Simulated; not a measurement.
Runs of the program on ZrO2. The typed cell holds 9 atoms: a = 5.421 Å, b = 5.426 Å, c = 5.743 Å, α = 107.33°, β = 107.32°, γ = 110.93°. The cell comes from a database or a generator and needn't be the stable form of this composition.

```tsv
task	level	cell	k mesh	points for each segment of the path	gap on the mesh (eV)	pressure (GPa)	relaxed volume (Å³/atom)
relaxation of cell and atoms	revPBE+D4	relaxed	6 × 6 × 6	-	4.07	0.0	14.87
band structure	RPBE	as given	6 × 6 × 6	10	4.12	5.5	-
relaxation of cell and atoms	PBEsol	relaxed	6 × 6 × 6	-	(a)	0.0	(b)
relaxation of the atoms	PBE	atoms relaxed from: strained by -2 %	5 × 5 × 5	-	4.03	1.4	-
```

Alike in all rows: potentials or basis built-in PAW; no spin polarisation; cutoff (eV) 420; smearing fermi-dirac 0.05 eV.

Problem. Estimate the missing entries.

Solution. (a) 4.06; (b) 14.72.

Caveats: the PAW data sets come from PBE, with cores solved anew for the run's functional, which leaves a small shift of forces and pressure (some runs); the plane-wave basis is chosen anew once the cell has moved, so the energies of steps on either side of that aren't comparable (some runs); odd divisions of the mesh miss points on the zone boundary, where band edges often lie, so the gap on the mesh can be too wide (some runs); the thresholds are loose for stress (some runs).

A k mesh can miss the band edges, and the runs leave out spin-orbit coupling on Zr.

Wall time of the runs with 9 atoms in the input: RPBE band structure, 21 s; PBE relaxation, 26 s; revPBE+D4 cell relaxation, 88 s; PBEsol cell relaxation, 92 s. They ran on 4 threads of Arm Neoverse V1 or Arm Neoverse V2. Launch command: `dft run input.yaml --threads 4 --pin off --max-ram 11264MiB --backend cpu --events-out ev --progress --plain --runs-dir out`. Each time covers all that its run computed. The hosts were shared, and the program was a development build.
